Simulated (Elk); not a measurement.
Bi2Se3 (Paraguanajuatite):

```xyz
5
Lattice="2.0715 1.1960 9.5453 -2.0715 1.1960 9.5453 0.0000 -2.3920 9.5453" Properties=species:S:1:pos:R:3 pbc="T T T"
Bi    0.0000    0.0000   17.1587
Bi    0.0000    0.0000   11.4773
Se    0.0000    0.0000   22.5738
Se    0.0000    0.0000    6.0622
Se    0.0000    0.0000    0.0000
```

Base run:

| Property | Result |
| --- | --- |
| Program | Elk 11.2.3 (patched build) |
| Functional | PBE |
| Potentials or basis | APW+lo |
| rgkmax | 8 |
| k mesh | 8 × 8 × 8 |
| Occupations | fermi-dirac, width 0.05 eV |
| Spin | no spin polarisation |

Its results: band gap on the k mesh 0.21 eV, direct.

Task: The run is repeated on the same cell with these changes: functional from PBE to TB-mBJ. What comes out?

Result: Band gap on the k mesh 0.70 eV, direct.

Caveats: spin-orbit coupling is left out, which as a rule narrows the gap of such compounds by several tenths of an eV; some core charge leaks from the spheres; this is a model potential without an energy functional, so only levels have meaning (some runs).

Wall times with 5 atoms in the input: PBE band structure, 2 min; TB-mBJ band structure, 31 min. They ran on 8 threads of Arm Neoverse V1. Launch command: `OMP_NUM_THREADS=8 elk`. This isn't a like-for-like benchmark. The hosts were shared with other jobs, which can slow a run.
